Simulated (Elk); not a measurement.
# Core levels of Ge

```
Ge
1.0
     1.39715   -2.60052    0.00000
     1.39715    2.60052    0.00000
     0.00000    0.00000    2.69823
Ge
1
Direct
  0.50000 0.50000 0.00000
```

The cell is the one relaxed in the Materials Project (mp-1224349), not relaxed further here; entries there can be hypothetical.

The calculation used Elk 11.2.3 with local patches, DFT, PBE, all-electron APW+lo, Dirac cores, scalar-relativistic bands.

Numerical set-up: a Γ-centred 12×12×11 k mesh, Fermi–Dirac smearing of 0.0816 eV, R·Kmax = 8 on the mean sphere radius, lmax = 10, no spin polarisation; no run of a second program bears this one out, and levels, gaps and moments can depend on Elk's basis and start.

Levels are Kohn–Sham eigenvalues in eV below the Fermi level. Cores are solved by the Dirac equation on point nuclei, without Breit or QED terms; the bands are scalar-relativistic. These are initial-state values: measured binding energies are usually larger (except deep s levels of the heaviest atoms), while splittings and shifts carry over better.

Q: List the core levels of Ge.

A: 1s 10953.2, 2s 1366.54, 2p1/2 1214.96, 2p3/2 1183.09, 3s 163.74, 3p1/2 113.78, 3p3/2 109.50.

Q: What are the spin–orbit splittings of the core shells of Ge?

A: 2p 31.9 eV, 3p 4.3 eV.

Shifts from these values (positive: deeper below the Fermi level) under changes of the run:

| change | Ge 1s (eV) | Ge 3p3/2 (eV) |
| --- | --- | --- |
| functional AM05 | ? | -0.29 |
| functional LDA | ? | -0.46 |

Q: What belongs in the row "functional LDA", column "Ge 1s (eV)"?

A: -20.21.

Q: Give the missing entry: row "functional AM05", column "Ge 1s (eV)".

A: -18.53.

Time and hardware: 3 timed runs behind this took 43 to 52 s of wall time each, on one thread (processor not recorded).
